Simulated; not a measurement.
Computed properties of LaNi$_{2}$

```
CELL_PARAMETERS angstrom
0.00000 3.65600 3.65600
3.65600 0.00000 3.65600
3.65600 3.65600 0.00000
ATOMIC_POSITIONS crystal
La 0.50000 0.50000 0.50000
La 0.75000 0.75000 0.75000
Ni 0.12500 0.12500 0.12500
Ni 0.62500 0.12500 0.12500
Ni 0.12500 0.12500 0.62500
Ni 0.12500 0.62500 0.12500
```

Atom numbers follow the list: La1, La2, Ni3, Ni4, Ni5, Ni6.

The cell is COD entry 4031684, as deposited and not checked against the literature; nothing was relaxed.

No spin–orbit coupling, which matters for the heavy atoms here.

Levels of theory: DFT, PBE, all-electron LAPW, scalar-relativistic; DFT, PBE, PAW with the program's default frozen-core files, scalar-relativistic.

For LAPW: a Γ-centred 7×7×7 k mesh, Fermi–Dirac smearing of 0.03 eV, basis error target 1 meV/atom, spin-polarised from start moments Ni3 1.5, Ni4 1.5, Ni5 1.5, Ni6 1.5 μB (the moments died away, and the run ended non-magnetic). PAW takes a cutoff of 420 eV at this cell. The runs share mesh, smearing and spin set-up. Values come from LAPW unless marked.

```yaml
Pressure_at_this_cell: 2.79 GPa
Band_gap: none at this level of theory (metallic, semimetallic, or a small gap that the functional closes)
Density_of_states_at_the_Fermi_level_0.2_eV_bin: 3.68 states/eV per cell
Löwdin_charges_with_0.70_e_of_the_cell_spilling_out_of_the_atomic_basis_so_their_sizes_and_signs_hang_on_that_basis: La1 -0.47, Ni3 0.41 e
Bader_charges_from_the_PAW_run: La1 +1.05, Ni3 -0.52 e
Volume_per_atom: 109.9 bohr³
```

Of two timed runs behind this (inputs of 6 atoms), the shorter took 27 s of wall time and the longer 87 s, on 2 threads (processor not recorded). The program was a development build.
